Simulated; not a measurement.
WN2 under changes of volume

One of the cells (9.578 Å³/atom); the others are scaled copies at fixed shape and fractional positions:

```xyz
3
Lattice="2.9164 0.0000 0.0000 -1.4582 2.5257 0.0000 0.0000 0.0000 3.9011" Properties=species:S:1:pos:R:3 pbc="T T T"
W     1.4582    0.8419    1.9506
N     0.0000    0.0000    0.7090
N     0.0000    0.0000    3.1921
```

The cell comes from a database or a generator and needn't be the stable form of this composition.

- Program: an electronic-structure code
- Functional: PBE
- Potentials or basis: all-electron LAPW, scalar-relativistic
- Cutoff: 600 eV (chosen from the basis error)
- Basis error allowed: 0.001 eV/atom
- k mesh: 10 × 10 × 7
- Occupations: fermi-dirac, width 0.05 eV
- Spin: no spin polarisation

```csv
volume (Å³/atom),energy over the lowest point (meV/atom),pressure (GPa),gap on the mesh (eV),largest force (eV/Å)
9.004,57.41,30.0,1.72,0.331
9.195,27.49,20.2,1.68,0.231
9.387,8.73,11.3,1.65,0.139
9.578,0.00,3.4,1.57,0.054
9.770,0.29,-3.8,1.50,0.025
9.962,?,?,?,?
10.153,24.35,-15.9,1.37,0.166
```

Task: What does the run at 9.962 Å³/atom give?

Result: Energy over the lowest point 8.68 meV/atom; pressure -10.2 GPa; gap on the mesh 1.43 eV; largest force 0.099 eV/Å.

Worked out: A Birch-Murnaghan fit of order 3 (a polynomial in V^(-2/3)) to the other rows has its minimum at 9.67 Å³/atom with B0 = V·E''(V) = 362 GPa and B' = 4.4 at fixed shape and positions, which overstates the stiffness. It gives 8.72 meV/atom at 9.962 Å³/atom, against the run's 8.68, and -dE/dV = -10.2 GPa, against -10.2. A parabola through the other rows of the gap, of slope -3.8 eV per unit of ln V there, gives 1.44 eV, against the run's 1.43.

Energies are extrapolated to zero smearing.

Caveats: spin-orbit coupling is left out, which moves the levels of the heavy elements; an odd mesh through Γ misses points on the zone boundary, where band edges often lie.

Timing: 7 timed runs behind this (PBE single point; inputs of 3 atoms) took 25 to 29 s of wall time each (median 26 s), on 2 threads of Intel Xeon Platinum 8375C (Ice Lake). Launch command: `dft run input.yaml --threads 2 --pin off --max-ram 6144MiB --backend cpu --events-out ev --progress --plain --runs-dir out`. The hosts were shared with other jobs. The program was a development build.
